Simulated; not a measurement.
This script drives the program's Python interface.

Input file `alp.extxyz`:
```text
4
Lattice="3.86348279 0.0 0.0 -1.93174139 3.34587424 0.0 0.0 0.0 6.34144315" Properties=species:S:1:pos:R:3 pbc="T T T"
Al   -0.00000002    2.23058284    0.00043756
Al    1.93174141    1.11529140    3.17115913
P    -0.00000002    2.23058284    2.37760362
P     1.93174141    1.11529140    5.54832520
```

Script `optics.py`:
```python
from dataclasses import dataclass

import dft as az
import numpy as np


@dataclass(frozen=True)
class Options:
    xc: str = "pbesol"
    kmesh: tuple[int, ...] = (3, 3, 2)
    filling: str = "fixed"


cfg = Options()

crystal = az.Crystal.from_extxyz("alp.extxyz")

calculation = (
    crystal.calculation()
    .functional(cfg.xc)
    .accuracy("medium")
    .kpoints(*cfg.kmesh)
    .occupations(cfg.filling)
    .mixing("anderson", preconditioner="kerker_dos")
    .scf(lower_state_search="off")
    .optics(energy_step=0.05, nscf_kmesh=(7, 7, 4))
)
res = calculation.run(threads=1)
spectra = res.optics()
energy, filling = np.asarray(spectra.photon_energy_ev), spectra.band_filling
gapped = filling.kind == "insulating"
eps1 = np.asarray(filling.eps1 if gapped else filling.eps1_interband)[:3].mean(axis=0)
eps2 = np.asarray(filling.eps2 if gapped else filling.eps2_interband)[:3].mean(axis=0)
print("filling:", filling.kind, "- valid up to", round(spectra.valid_up_to_ev, 2), "eV,", spectra.n_bands, "bands")
top = min(12, spectra.valid_up_to_ev)
print("E (eV)    eps1      eps2")
for e in np.arange(0.5, top + 0.01, 0.5):
    print(f"{e:5.1f} {np.interp(e, energy, eps1):9.3f} {np.interp(e, energy, eps2):9.3f}")
if gapped:
    print("eps_inf, bands beyond those summed included:", np.round(filling.eps_inf[:3], 3))
print("f-sum electrons:", np.round(filling.get("f_sum_n_eff"), 3))
```

It is started by `python optics.py`. Estimate its wall time and peak memory on 1 thread of Arm Neoverse V2 (shared host).

It took about 26 s, with a peak of 0.44 GiB, for 1 run of the engine.

```console
$ python optics.py
DeckWarning: basis.ecutwfc = 420 eV, auto-derived from the records' recommended cutoffs: set by Al (normal level)
filling: insulating - valid up to 3.83 eV, 12 bands
E (eV)    eps1      eps2
  0.5     8.282     0.000
  1.0     8.575     0.000
  1.5     9.127     0.000
  2.0    10.079     0.000
  2.5    11.802     0.007
  3.0    15.889     0.179
  3.5    20.313     8.125
eps_inf, bands beyond those summed included: [9.133 9.133 9.469]
f-sum electrons: [9.652 9.652 9.991]
```
(Warnings from the package without file and line.)

Reading the output:
- These settings explore the input space; cutoff and mesh may be short of convergence.
- The k-point mesh is coarse, and energy and stress weren't tested for convergence.
- Averages over directions belong to no single polarisation, least of all in layered crystals.
- The structure comes from a database of computed cells and needn't be a stable or known phase.
- Independent-particle spectra on Kohn-Sham bands hold no excitons, and semilocal gaps are too small.

(Lines on the test bed's own set-up are left out of the output.)
